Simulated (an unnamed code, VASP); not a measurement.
# Ce8O15 (doubly charged O vacancy hop in CeO2) in two plane-wave programs

One calculation is typed for both programs; each brings its own data sets. How far apart do they land? The cell is taken from a series of runs on this material, whose earlier steps may have relaxed, scaled, displaced or heated it; both programs get it as it stands.

Main program and level: unnamed code; plane waves, with VASP 6.6.1 beside it; HSE06.

## 1. The starting structure

The cell holds 23 atoms: 8 Ce and 15 O. Its edges and angles: a = 7.727 Å, b = 7.727 Å, c = 7.727 Å, α = 60.0°, β = 60.0°, γ = 60.0°. It derives from CeO2 (CeO2 (Fm-3m)). Nearest the centre at fractional (0.375, 0.375, 0.375): O10 at 1.37 Å, Ce8 at 2.40 Å, Ce7 at 2.45 Å, Ce6 at 2.48 Å, Ce4 at 2.48 Å, O20 at 2.57 Å, O14 at 2.68 Å, O12 at 2.68 Å. The cell carries charge +2.

## 2. VASP: single point, HSE06

With cell and atoms fixed, the geometry can't cause a difference; cores, projectors, grids and the points listed under the comparison can.

Lines of VASP's logs that name or quote its potential files are left out.

The run reads the wave functions of an earlier VASP run, which isn't shown here.

INCAR reads:

```
SYSTEM = Ce8O15
PREC = Accurate
ENCUT = 520
EDIFF = 1E-06
NELM = 100
ISMEAR = -1
SIGMA = 0.01
LREAL = Auto
ALGO = Normal
LHFCALC = .TRUE.
AEXX = 0.25
GGA = PE
HFSCREEN = 0.208
LASPH = .TRUE.
NELECT = 184
NBANDS = 115
PRECFOCK = Fast
LORBIT = 11
LWAVE = .FALSE.
LCHARG = .FALSE.
ISIF = 2
```

POSCAR reads:

```
Ce8O15
1.0
    0.0000000000      5.4641628163      5.4641628163
    5.4641628163      0.0000000000      5.4641628163
    5.4641628163      5.4641628163      0.0000000000
Ce O
8 15
Direct
    0.0008891253      0.0008836820      0.0059580591
    0.9980769343      0.9981101770      0.4902803240
    0.0011981710      0.4982940010      0.9985736798
    0.9823866134      0.5171587085      0.4969939319
    0.4982167957      0.0012758430      0.9985117659
    0.5170276306      0.9825260261      0.4969509651
    0.5009630412      0.5010261778      0.9872495870
    0.4990551048      0.4990207438      0.5077146675
    0.1256957771      0.1260730231      0.1212554385
    0.2497513337      0.2495919184      0.5144821901
    0.3735234342      0.3739064459      0.8732343410
    0.1324105631      0.6190400424      0.1270369799
    0.3680450081      0.8789197728      0.3814054611
    0.1285236519      0.6244881114      0.6157334688
    0.3702633343      0.8764884676      0.8717367919
    0.6190002533      0.1322366892      0.1267787298
    0.8788680232      0.3679026980      0.3818122865
    0.6244203377      0.1283966459      0.6161428915
    0.8764313192      0.3701002229      0.8714705180
    0.6103574136      0.6097770764      0.1381539842
    0.8793822557      0.8796128335      0.3675227161
    0.6199397596      0.6201711811      0.6261092002
    0.8895450031      0.8889703964      0.8621972482
```

KPOINTS reads:

```
Automatic mesh
0
Gamma
1 1 1
0 0 0
```

The projector-augmented-wave data sets are Ce and O (PBE family, release 64).

The run is started by

```
$ export OMP_NUM_THREADS=3
$ mpirun -np 1 vasp_gam
```

Numbers of over 12 decimals in the logs are rounded to 6 here.

Output:

```text
[banner, memory and clock lines left out]
running    1 mpi-ranks, on    1 nodes
 distrk:  each k-point on    1 cores,    1 groups
 distr:  one band on    1 cores,    1 groups
 Offloading initialized ...    1 GPUs detected
 POSCAR found type information on POSCAR CeO
 POSCAR found :  2 types and      23 ions
 LDA part: xc-table for (Slater+PW92), standard interpolation
 found WAVECAR, reading the header
 POSCAR, INCAR and KPOINTS ok, starting setup
 FFT: planning ... GRIDC
 FFT: planning ... GRID_SOFT
 FFT: planning ... GRID
 reading WAVECAR
 the WAVECAR file was read successfully
 initial charge from wavefunction
 entering main loop
       N       E                     dE             d eps       ncg     rms          rms(c)
DAV:   1    -0.262255628659E+03   -0.26226E+03   -0.41270E+01   276   0.356E+01    0.360E+01
DAV:   2    -0.259756043778E+03    0.24996E+01   -0.93696E+00   284   0.174E+01    0.465E+00
DAV:   3    -0.260105403133E+03   -0.34936E+00   -0.75176E+00   348   0.115E+01    0.736E+00
DAV:   4    -0.259896851287E+03    0.20855E+00   -0.19000E+00   364   0.621E+00    0.128E+00
DAV:   5    -0.259974477075E+03   -0.77626E-01   -0.22896E-01   372   0.192E+00    0.966E-01
DAV:   6    -0.259958792105E+03    0.15685E-01   -0.20047E-01   372   0.187E+00    0.129E+00
DAV:   7    -0.259962895844E+03   -0.41037E-02   -0.19288E-02   412   0.681E-01    0.580E-01
DAV:   8    -0.259963325414E+03   -0.42957E-03   -0.15184E-02   396   0.527E-01    0.153E-01
DAV:   9    -0.259963260510E+03    0.64903E-04   -0.19420E-03   412   0.224E-01    0.137E-01
DAV:  10    -0.259963368686E+03   -0.10818E-03   -0.84191E-04   436   0.101E-01    0.117E-01
DAV:  11    -0.259963356056E+03    0.12630E-04   -0.40430E-04   420   0.984E-02    0.413E-02
DAV:  12    -0.259963367777E+03   -0.11721E-04   -0.58955E-05   444   0.282E-02    0.272E-02
DAV:  13    -0.259963370729E+03   -0.29521E-05   -0.34159E-05   428   0.248E-02    0.209E-02
DAV:  14    -0.259963373095E+03   -0.23657E-05   -0.87675E-06   260   0.128E-02    0.118E-02
DAV:  15    -0.259963374853E+03   -0.17574E-05   -0.40645E-06   212   0.107E-02    0.681E-03
DAV:  16    -0.259963375846E+03   -0.99372E-06   -0.14190E-06   196   0.684E-03
   1 F= -.25996338E+03 E0= -.25996338E+03  d E =-.164507E-15
```

From OUTCAR (step 2):

```text
NELECT = 184

 ion  position               nearest neighbor table
   1  0.001  0.001  0.006-  21 2.28   9 2.31  23 2.32  19 2.33  15 2.33  12 2.41  16 2.41
   2  0.998  0.998  0.490-  21 2.27   9 2.33  17 2.34  13 2.34  23 2.36  14 2.36  18 2.36
   3  0.001  0.498  0.999-   9 2.35  11 2.35  19 2.40  12 2.40  14 2.42  17 2.42  23 2.47  20 2.47

  LATTYP: Found a face centered cubic cell.
 ALAT       =    10.9283256326

 Subroutine GETGRP returns: Found  1 space group operations
 (whereof  1 operations were pure point group operations)

The static configuration has the point symmetry C_1 .

 Found      1 irreducible k-points:

   k-points           NKPTS =      1   k-points in BZ     NKDIM =      1   number of bands    NBANDS=    115

   dimension x,y,z NGX =    60 NGY =   60 NGZ =   60
   dimension x,y,z NGXF=   120 NGYF=  120 NGZF=  120

   ENCUT  =  520.0 eV  38.22 Ry    6.18 a.u.  14.37 14.37 14.37*2*pi/ulx,y,z

 k-points in reciprocal lattice and weights: Automatic mesh
   0.00000000  0.00000000  0.00000000       1.000

  exchange ACFDT corr.  =         0.00000000  see jH, gK, PRB 81, 115126

 average (electrostatic) potential at core
       1 -74.6283       2 -74.6039       3 -74.8154       4 -74.1906       5 -74.8146
       6 -74.1891       7 -74.5817       8 -74.6496       9 -62.0288      10 -62.0371
      11 -62.0286      12 -61.7690      13 -61.7785      14 -61.7758      15 -61.7644
      16 -61.7679      17 -61.7800      18 -61.7769      19 -61.7632      20 -61.8592
      21 -62.2611      22 -62.2598      23 -61.8611

 E-fermi :   4.2112

 k-point     1 :       0.0000    0.0000    0.0000
  band No.  band energies     occupation
    ...
     88       3.4360      2.00000
     89       3.4428      2.00000
     90       3.4723      2.00000
     91       3.6800      2.00000
     92       3.8446      2.00000
     93       7.5520      0.00000
     94       7.5550      0.00000
     95       7.5673      0.00000
     96       7.5965      0.00000
     97       7.6195      0.00000
    ...

  Total      -26.2270646    -26.2181450    -30.3875071     -0.7985804      0.1099955      0.1072502
  in kB     -128.7832490   -128.7394512   -149.2123481     -3.9212844      0.5401130      0.5266329
  external PRESSURE =    -135.5783494 kB  Pullay stress =       0.0000000 kB

  energy-cutoff  :      520.00
  volume of cell :      326.29
      direct lattice vectors                 reciprocal lattice vectors
     0.000000000  5.464162816  5.464162816    -0.091505326  0.091505326  0.091505326
     5.464162816  0.000000000  5.464162816     0.091505326 -0.091505326  0.091505326
     5.464162816  5.464162816  0.000000000     0.091505326  0.091505326 -0.091505326

 POSITION                                       TOTAL-FORCE (eV/Angst)
 -----------------------------------------------------------------------------------
      0.03738      0.03741      0.00969         0.179728      0.175651     -0.090464
      8.13281      8.13263     10.90749        -0.185496     -0.181201     -0.086182
      8.17913      5.46292      2.72931        -0.173369      0.176674     -0.003787
      5.54150      8.08358      8.19376        -0.014973      0.000697     -0.002738
      5.46300      8.17837      2.72931         0.181157     -0.168519     -0.003858
      8.08410      5.54054      8.19381        -0.011376     -0.009770     -0.003220
      8.13218      8.13184      5.47503        -0.178812     -0.174195      0.110850
      5.50097      5.50115      5.45365         0.184539      0.179115      0.080316
      1.35144      1.34938      1.37571         0.038054      0.043347      0.036744
      4.17503      4.17590      2.72849        -0.020155     -0.034422     -0.001507
      6.81458      6.81249      4.08408        -0.058939     -0.054049     -0.040436
      4.07669      1.41766      4.10605         0.030621      0.044980      0.075585
      6.88662      4.09512      6.81362        -0.009334     -0.081339     -0.092963
      6.77677      4.06674      4.11458         0.034425      0.079030      0.112215
      9.55259      6.78649      6.81245        -0.035237     -0.032116     -0.107630
      1.41530      4.07506      4.10488         0.048268      0.031696      0.080613
      4.09656      6.88856      6.81256        -0.081600     -0.013052     -0.085979
      4.06829      6.77864      4.11351         0.078169      0.033005      0.118582
      6.78414      9.55082      6.81125        -0.028280     -0.033091     -0.100981
      4.08682      4.08999      6.66701         0.081364      0.074720     -0.036373
      6.81455      6.81329      9.61144        -0.042950     -0.039530     -0.010906
      6.80988      6.80861      6.77617         0.054311      0.057801      0.015613
      9.56867      9.57180      9.71810        -0.070112     -0.075431      0.036506
 -----------------------------------------------------------------------------------
    total drift:                               -0.003180     -0.006482      0.010207

  FREE ENERGIE OF THE ION-ELECTRON SYSTEM (eV)
  ---------------------------------------------------
  free  energy   TOTEN  =      -259.9633758462 eV

  energy  without entropy=     -259.9633758462  energy(sigma->0) =     -259.96337585

 total charge
# of ion       s       p       d       f       tot
--------------------------------------------------
    1        2.024   5.829   0.814   0.754   9.421
    2        2.026   5.830   0.821   0.755   9.432
    3        2.012   5.834   0.742   0.718   9.305
    4        2.038   5.840   0.978   0.772   9.628
    5        2.012   5.834   0.742   0.718   9.306
    6        2.038   5.840   0.979   0.772   9.630
    7        2.026   5.831   0.822   0.757   9.435
    8        2.024   5.829   0.812   0.752   9.417
    9        1.575   3.479   0.000   0.000   5.054
   10        1.592   3.478   0.000   0.000   5.070
   11        1.575   3.479   0.000   0.000   5.054
   12        1.572   3.464   0.000   0.000   5.035
   13        1.572   3.463   0.000   0.000   5.035
   14        1.572   3.465   0.000   0.000   5.037
   15        1.572   3.465   0.000   0.000   5.037
   16        1.572   3.463   0.000   0.000   5.035
   17        1.572   3.464   0.000   0.000   5.035
   18        1.572   3.465   0.000   0.000   5.037
   19        1.572   3.464   0.000   0.000   5.037
   20        1.570   3.452   0.000   0.000   5.022
   21        1.580   3.515   0.000   0.000   5.095
   22        1.580   3.515   0.000   0.000   5.095
   23        1.570   3.452   0.000   0.000   5.022
--------------------------------------------------
tot         39.814  98.751   6.711   5.998 151.273
```

This run has no spin polarisation, so a moment on Ce, if there is one, isn't seen.

[end of part 1 of 2]

[Lines on the potential files, build, host, timing and source positions are cut from VASP's logs without a mark.]

[Logs are printed without paths, hosts, clocks, repeated set-up lines and the standing remarks that a program may print on its own settings, such as how far it seeks lower states.]

[Hosts, paths, dates, database ids (printed as entryN), source tags and the programs' standing remarks are cut or masked in the printed files.]

[VASP runs that did not converge can be left out without a line of their own.]
